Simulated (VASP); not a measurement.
**CaH2O2 (Portlandite): single point with PBE**

Crystal: CaH2O2 (Portlandite).

```xyz
5
Lattice="3.5890 0.0000 0.0000 -1.7945 3.1082 0.0000 0.0000 0.0000 4.9110" Properties=species:S:1:pos:R:3 pbc="T T T"
Ca    0.0065   -0.0585   -0.0617
O     1.8044    0.9888    1.1667
O     0.0170    2.0369    3.7810
H     1.7738    1.0152    2.0738
H    -0.0201    2.0597    2.7891
```

The cell isn't the ideal one: atoms moved at random, drawn with an rms of 0.05 Å.

* Program: VASP 6.6.1
* Task: single point
* Functional: PBE
* Potentials or basis: VASP PAW PBE potentials, release 64 (Ca_sv, O, H)
* Cutoff: 520 eV
* k mesh: 9 × 9 × 6
* Occupations: fermi-dirac, width 0.05 eV
* Spin: no spin polarisation

| Quantity | Value |
| --- | --- |
| Pressure | 4.2 GPa |
| Largest force | 4.108 eV/Å |
| Band gap on the k mesh | 4.21 eV, direct |

Forces in eV/Å, atoms in the order of the input:
```
Ca   0.025  0.120  0.553
O    0.130 -0.129 -4.104
O   -0.081 -0.055 -1.158
H   -0.123  0.103  3.929
H    0.049 -0.039  0.781
```

Stress tensor (GPa, compression positive):
```
 1.99  0.08 -0.35
 0.08  1.62  0.60
-0.35  0.60  9.06
```

Levels at points of the mesh, in eV from the valence-band top:
| k point | band 9 | band 10 | band 11 | band 12 | band 13 | band 14 | band 15 | band 16 |
| --- | --- | --- | --- | --- | --- | --- | --- | --- |
| (0.00, 0.00, 0.00) | -1.17 | -1.17 | 0.00 | 0.00 | 4.21 | 7.54 | 7.93 | 7.96 |
| (0.00, 0.00, 0.50) | -1.04 | -1.03 | -0.19 | -0.18 | 5.69 | 7.23 | 7.78 | 7.81 |

Run time: 3.1 min on 1 thread of AMD EPYC 9R45 (Zen 5), with other jobs on the host, peak memory 0.35 GiB.

Caveat: an odd mesh through Γ misses points on the zone boundary, where band edges often lie.
